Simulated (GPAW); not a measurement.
Crystal: W.

```
CELL_PARAMETERS angstrom
0.00000 2.03000 2.03000
2.03000 0.00000 2.03000
2.03000 2.03000 0.00000
ATOMIC_POSITIONS crystal
W 0.00000 0.00000 0.00000
```

This isn't the form of W at room conditions, which is bcc.

* Program: GPAW 26.7.0
* Task: relaxation of cell and atoms
* Functional: PBE
* Potentials or basis: GPAW PAW data sets (gpaw-data 1.2.1)
* Cutoff: 600 eV
* Basis: pw
* k mesh: 8 × 8 × 8
* Occupations: fermi-dirac, width 0.05 eV
* Spin: no spin polarisation

At the start: pressure -4.6 GPa; volume 16.73 Å³/atom.

Problem. Where does the relaxation end?

Solution. Over 3 steps the energy falls by 3.9 meV/atom and the volume is 16.46 Å³/atom (-1.6 %); space group Fm-3m (No. 225, to 0.05 Å).

Step by step:
```csv
step,energy change (eV),largest force (eV/Å),pressure (GPa),volume (Å³)
1,0.0000,0.0000,-4.63,16.73
2,-0.0036,0.0000,1.22,16.39
3,-0.0039,0.0000,-0.02,16.46
```

Final structure:
```cif
data_structure
_symmetry_space_group_name_H-M 'P 1'
_symmetry_Int_Tables_number 1
_cell_length_a 2.8551
_cell_length_b 2.8551
_cell_length_c 2.8551
_cell_angle_alpha 60.000
_cell_angle_beta 60.000
_cell_angle_gamma 60.000
_cell_volume 16.46
loop_
_atom_site_label
_atom_site_type_symbol
_atom_site_fract_x
_atom_site_fract_y
_atom_site_fract_z
_atom_site_occupancy
W1 W 0.00000 0.00000 0.00000 1
```

Caveat: the real-space grid changes only in steps as the cell moves.

Cost: the PBE cell relaxation behind this needed 29 s of wall time on one thread of Arm Neoverse N1. The host was shared with other jobs.
